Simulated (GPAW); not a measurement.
Here is a GPAW 26.7.0 calculation.

run.py

```python
from ase.dft.bandgap import bandgap
from ase.io import write
from ase.spacegroup import crystal
from ase.units import GPa
from gpaw import GPAW, PW

# Sn 1a
# Sr 3c
# O 1b
atoms = crystal(['Sn', 'Sr', 'O'],
                basis=[[0.0, 0.0, 0.0],
                       [0.5, 0.5, 0.0],
                       [0.5, 0.5, 0.5]],
                spacegroup=221, setting=1,  # Pm-3m
                cellpar=[4.97965479, 4.97965479, 4.97965479, 90.0, 90.0, 90.0],
                primitive_cell=True)

calc = GPAW(mode=PW(600),
            xc='PBE',
            kpts={'size': (5, 5, 5), 'gamma': True},
            occupations={'name': 'fermi-dirac', 'width': 0.05},
            nbands=41,
            convergence={'density': 1e-05, 'energy': 1e-05},
            maxiter=80,
            txt='gpaw.txt')
atoms.calc = calc
energy = atoms.get_potential_energy()
forces = atoms.get_forces()
stress = atoms.get_stress()
calc.write('gs.gpw')
write('result.traj', atoms)
print(f'Energy: {energy:.6f} eV')
print('Forces (eV/A):')
print(forces.round(4))
print('Stress (GPa):', (stress / GPa).round(3))
print('Fermi level:', round(calc.get_fermi_level(), 4), 'eV')
print(f'Gap: {bandgap(calc)[0]:.4f} eV, direct: {bandgap(calc, direct=True)[0]:.4f} eV')
```

Potentials or basis: GPAW PAW data sets (gpaw-data 1.2.1), pw.

Run with:

```bash
$ OMP_NUM_THREADS=1 python run.py
```

Task: Predict the band gap on the k mesh.

Result: None (metal or under the smearing width).

Task: Predict the pressure.

Result: 6.0 GPa.

Caveat: the cutoff is short for stress and forces, so pressures can be off by a GPa or more.

The PBE single point behind this (5 atoms in its input) needed 36 s (wall time) on one thread of Arm Neoverse V1. The host was shared with other jobs, which can slow a run.
